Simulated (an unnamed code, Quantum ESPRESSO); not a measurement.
Moving the pressure in IrSn2

The cell as given:

```xyz
3
Lattice="0.0000 3.1690 3.1690 3.1690 0.0000 3.1690 3.1690 3.1690 0.0000" Properties=species:S:1:pos:R:3 pbc="T T T"
Ir    0.0000    0.0000    0.0000
Sn    4.7535    4.7535    4.7535
Sn    1.5845    1.5845    1.5845
```

Kept alike: task relaxation of cell and atoms; functional PBEsol; k mesh 7 × 7 × 7; occupations fermi-dirac, width 0.05 eV; no spin polarisation. Program: unnamed code, all-electron LAPW, scalar-relativistic. The mesh is that of the run's cell of 3 atoms. No spin-orbit coupling.

```csv
"pressure, P (GPa)",volume (Å³/atom)
0,21.248
5,?
10,19.924
20,18.972
30,18.220
```

The relaxations keep at least the cell's symmetry (Fm-3m). For a metal such a mesh leaves the last digits unconverged. The runs follow the start's structure, whether or not it is the stable one at these pressures. P is the pressure aimed at, which the runs meet within some hundredths to tenths of a GPa.

Problem. Fit the rows shown and predict the run at 5 GPa.

Solution. Murnaghan's form V = V0 (1 + B′P/B0)^(-1/B′) through the rows shown has V0 = 21.2473, B0 = 133.8 GPa and B′ = 4.65 (largest miss 0.0042); at P = 5 it gives 20.528 Å³/atom. The run gave: volume 20.516 Å³/atom.

Wall times with 3 atoms in the input: PBEsol cell relaxation in the unnamed code (5 runs), 20 to 30 s each on 2 threads. They ran on Arm Neoverse V1. The times give a sense of scale. The hosts were shared with other jobs. The unnamed code was a development build.
